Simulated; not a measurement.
# CdS: the cost of one run

Method: DFT r²SCAN, scalar-relativistic, plane waves, PAW (the target; the first runs use scalar-relativistic PBE).

**1. The structure to begin with**

Symmetry: P6_3mc, No. 186, hexagonal system. Conventional cell: a = 4.176 Å, b = 4.176 Å, c = 6.816 Å, α = 90.00°, β = 90.00°, γ = 120.00°. Around Cd (site symmetry 3m) lie 4 S at 2.53 to 2.62 Å. S (site symmetry 3m) is surrounded by 4 Cd at 2.53 to 2.62 Å.

Structure file:

```
Cd S
1.0
     4.17557    0.00000    0.00000
    -2.08779    3.61615    0.00000
     0.00000    0.00000    6.81555
Cd S
2 2
Direct
  0.33333 0.66667 0.00000
  0.66667 0.33333 0.50000
  0.33333 0.66667 0.38500
  0.66667 0.33333 0.88500
```

**2. Full relaxation (PBE, 6×6×4 mesh)**

input.yaml reads:

```yaml
crystal:
  lattice:
    - [4.1755717695, 0.0, 0.0]
    - [-2.0877858848, 3.6161512278, 0.0]
    - [0.0, 0.0, 6.8155507647]
  atoms:
    - { symbol: Cd, position: [0.3333333333, 0.6666666667, 0.0] }
    - { symbol: Cd, position: [0.6666666667, 0.3333333333, 0.5] }
    - { symbol: S, position: [0.3333333333, 0.6666666667, 0.385] }
    - { symbol: S, position: [0.6666666667, 0.3333333333, 0.885] }
basis:
  ecutwfc: 420
  ecutrho_ratio: 4
kpoints:
  mp_grid: { grid: [6, 6, 4] }
hamiltonian:
  xc: pbe
scf:
  occupations: { method: gaussian, width: 0.05 }
output:
  forces: true
  stress: true
  eigenvalues: true
relax:
  f_tol: 0.03
  max_steps: 60
  cell: { stress_tol: 0.3 }
```

Command:

```console
$ dft run input.yaml --threads 4 --pin off --max-ram 7168MiB --backend cpu --events-out ev --progress --plain --runs-dir out
```

**Question.** How long does this run take on 4 threads of Intel Xeon at 2.50GHz (Skylake/Cascade Lake), shared host, and how much memory does it need?

About 31 s, with a peak of 0.44 GiB.
